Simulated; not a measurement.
# CrBr2: the effect of functional

The system is CrBr2.

```
Br Cr
1.0
     3.79395   -1.85515    0.00000
     3.79395    1.85515    0.00000
    -0.73641    0.00000    6.55103
Br Cr
2 1
Direct
  0.35423 0.35423 0.76677
  0.64577 0.64577 0.23323
  0.00000 0.00000 0.00000
```

The cell is a database's computed one.

The cell isn't the ideal one: volume scaled by 1.04.

Alike in all runs:

| Property | Result |
| --- | --- |
| Program | unnamed code |
| Task | single point |
| Potentials or basis | all-electron LAPW, scalar-relativistic |
| Cutoff | 241 eV (chosen from the basis error) |
| Basis error allowed | 0.002 eV/atom |
| k mesh | 8 × 8 × 4 |
| Occupations | fermi-dirac, width 0.05 eV |
| Spin | collinear spin, ferromagnetic start |
| Starting moments | [0.0, 0.0, 3.0] μB |

```tsv
functional	gap on the mesh (eV)	pressure (GPa)	largest force (eV/Å)
LDA	0.29	-5.2	0.80
PBEsol	?	?	?
r2SCAN	1.12	-2.1	0.35
```

Question: What does the run with functional PBEsol give?

Answer: gap on the mesh 0.43 eV; pressure -3.5 GPa; largest force 0.63 eV/Å.

Caveats: this functional lacks dispersion, which binds the layers, so the pressure and a relaxed spacing across them are unreliable (some runs).

A k mesh can miss the band edges.

Wall-clock times with 3 atoms in the input: PBEsol single point, 30 s; LDA single point, 35 s; r2SCAN single point, 44 s. They ran on 4 threads of Intel Xeon Platinum 8259CL (Skylake/Cascade Lake). The times give a sense of scale, and aren't a controlled comparison. The hosts were shared with other jobs. The program was a development build.
